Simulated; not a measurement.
The system is BiO.

```
CELL_PARAMETERS angstrom
1.99990 1.15464 3.12233
-1.99990 1.15464 3.12233
0.00000 -2.30928 3.12233
ATOMIC_POSITIONS crystal
Bi 0.00727 0.00727 0.00727
O 0.26773 0.26773 0.26773
```

The cell comes from a database or a generator and needn't be the stable form of this composition.

| Property | Result |
| --- | --- |
| Program | unnamed code |
| Task | relaxation of cell and atoms |
| Functional | PBEsol |
| Potentials or basis | all-electron LAPW, scalar-relativistic |
| Basis error allowed | 0.001 eV/atom |
| k mesh | 8 × 8 × 8 |
| Occupations | fermi-dirac, width 0.05 eV |
| Spin | no spin polarisation |

At the start: volume 21.63 Å³/atom.

**Question.** How do energy, volume and symmetry change on relaxing?

**Answer.** Over 6 steps the energy falls by 7.2 meV/atom and the volume is 20.87 Å³/atom (-3.5 %); space group R3m (No. 160, to 0.05 Å).

The path:
```
step  energy change (eV)  largest force (eV/Å)  volume (Å³)
   1              0.0000                0.0347        43.26
   2             -0.0057                0.0084        40.61
   3             -0.0143                0.0111        41.80
   4             -0.0144                0.0083        41.74
   5             -0.0144                0.0011        41.74
   6             -0.0144                0.0011        41.74
```

Final structure:
```
CELL_PARAMETERS angstrom
1.97680 1.14131 3.08346
-1.97680 1.14131 3.08346
0.00000 -2.28261 3.08346
ATOMIC_POSITIONS crystal
Bi 0.00781 0.00781 0.00781
O 0.26719 0.26719 0.26719
```

The PBEsol cell relaxation behind this (2 atoms in its input) needed 5 min on one thread of AMD EPYC (Zen 3), with a peak memory of 0.45 GiB. The command was `dft run input.yaml --threads 1 --pin off --max-ram 3072MiB --backend cpu --events-out ev --progress --plain --runs-dir out`. The host was shared, so the time is rough. The program was a development build.
